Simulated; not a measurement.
**InGaP$_{2}$ (R3m), generalised stacking fault**

All numbers below come from an electronic-structure code, DFT PBEsol, scalar-relativistic, plane waves, PAW. The runs took a 420 eV cutoff, a Γ-centred 4×7×3 mesh and Gaussian smearing (0.05 eV). No spin polarisation. Energies are free energies at this smearing, counted from the undisturbed cell; pressure is positive in compression.

Zero of the scan (relaxed at this level; it needn't be the usual structure):

```
CELL_PARAMETERS angstrom
0.00000 2.30882 -6.56187
-3.99900 0.00000 0.00000
-1.99950 10.38971 0.00000
ATOMIC_POSITIONS crystal
In 0.49786 0.83310 0.12381
In 0.49786 0.16643 0.45714
In 0.49786 0.49976 0.79048
Ga 0.99981 0.99998 0.79004
Ga 0.99981 0.33331 0.12338
Ga 0.99981 0.66665 0.45671
P 0.64191 0.96021 0.86958
P 0.64191 0.29355 0.20291
P 0.64191 0.62688 0.53624
P 0.11042 0.79005 0.20991
P 0.11042 0.12338 0.54324
P 0.11042 0.45671 0.87657
```

The cut lies on the cell's a–b face, a (1 0 -2) plane (indices in the standard cell, whose axes needn't be the Cartesian ones shown) of area 27.82 Å², between layers 2.42 Å apart. Vector c is tilted by f times 1·a + 0·b (length 6.956 Å) with the atoms' Cartesian places fixed: one unrelaxed fault a cell.

```tsv
f	γ (mJ/m²)
0.0000	0
0.1000	218
0.2000	879
0.3000	1511
0.4000	1442
0.6000	1091
0.8000	755
```

Question: Predict the gap on the mesh (eV) at each point.

Answer:
```csv
f,gap on the mesh (eV)
0.0000,0.66
0.1000,0.47
0.2000,0.19
0.3000,0.00
0.4000,0.00
0.6000,0.00
0.8000,0.12
```
Where the gap reads zero the k-mesh, chosen for the insulator, is on the coarse side.

Cost: 7 runs of about 12 core-minutes in all, on Arm Neoverse V1 (shared hosts).